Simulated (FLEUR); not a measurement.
The system is TiAu.

```
Au Ti
1.0
     3.25400    0.00000    0.00000
     0.00000    3.25400    0.00000
     0.00000    0.00000    3.25400
Au Ti
1 1
Direct
  0.00000 0.00000 0.00000
  0.50000 0.50000 0.50000
```

Measurements of this composition are mostly on another form, of space group No. 51.

| Property | Result |
| --- | --- |
| Program | FLEUR MaX-R8.1 (later development tree) |
| Task | single point |
| Functional | PBEsol |
| Potentials or basis | all-electron |
| Basis | FLAPW |
| Kmax | 4.1 1/bohr |
| k mesh | 8 × 8 × 8 |
| Occupations | fermi-dirac, width 0.05 eV |
| Spin | no spin polarisation |
| Gmax | 12.7 1/bohr |
| Muffin-tin radii | Au 2.39, Ti 2.39 bohr |
| lmax | Au 10, Ti 10 |
| lnonsphr | Au 10, Ti 10 |
| Local orbitals a species | Au 5, Ti 5 |
| Max iterations | 60 |
| Mixing factor | 0.05 |
| Mixer | Anderson |
| Mixer history | 15 |

On this cell: largest force zero by symmetry; band gap on the k mesh none (metal or under the smearing width).

The same run follows on a disturbed copy (atoms moved at random, drawn with an rms of 0.05 Å):

```xyz
2
Lattice="3.2540 0.0000 0.0000 0.0000 3.2540 0.0000 0.0000 0.0000 3.2540" Properties=species:S:1:pos:R:3 pbc="T T T"
Au    0.0138   -0.0448    0.0241
Ti    1.6522    1.6364    1.6327
```

Question: What changes?

Answer: The energy (extrapolated to zero smearing) moves by +2.1 meV/atom; largest force 0.137 eV/Å; band gap on the k mesh none (metal or under the smearing width).

Forces in eV/Å, atoms in the order of the input:
```
Au   0.027  0.126 -0.044
Ti  -0.027 -0.126  0.044
```

Run times: of two timed runs behind this (PBEsol single point; inputs of 2 atoms), the shorter took 66 s of wall time and the longer 20 min, on one thread of Arm Neoverse V2. Launch command: `inpgen -f crystal.txt -profile fastHighL; fleur_MPI`. The hosts were shared, so the times are rough.
